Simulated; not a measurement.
A plane-wave DFT run (scalar-relativistic PAW potentials unless the input names others): input and command.

```yaml
crystal:
  lattice:
    - [0.0, 2.8318743745, 2.8318743745]
    - [2.8318743745, 0.0, 2.8318743745]
    - [2.8318743745, 2.8318743745, 0.0]
  atoms:
    - { symbol: Be, position: [0.0, 0.0, 0.0] }
    - { symbol: Te, position: [0.25, 0.25, 0.25] }
basis:
  ecutwfc: "40 Ry/bohr"
kpoints:
  mp_grid: { grid: [8, 8, 8] }
hamiltonian:
  xc: pbesol
scf:
  occupations: { method: gaussian, width: 0.02 }
  max_iter: 100
output:
  forces: true
  eigenvalues: true
  stress: true
```

```bash
dft run input.yaml --threads 1 --pin off --max-ram 2560MiB --backend cpu --events-out ev --progress --plain --runs-dir out
```

**Question.** What is wrong with this input?

**Answer.** The program refuses it, because of a cutoff in the wrong unit (basis.ecutwfc: 420 → "40 Ry/bohr"). With the sound run's settings it is accepted.

Abridged log:
```
Error: YAML parse error: error: line 10 column 12: unknown unit factor `Ry/bohr`
  --> <input>:10:12
   |
 8 |     - { symbol: Te, position: [0.25, 0.25, 0.25] }
 9 | basis:
10 |   ecutwfc: "40 Ry/bohr"
   |            ^ unknown unit factor `Ry/bohr`
11 | kpoints:
12 |   mp_grid: { grid: [8, 8, 8] }
   |
```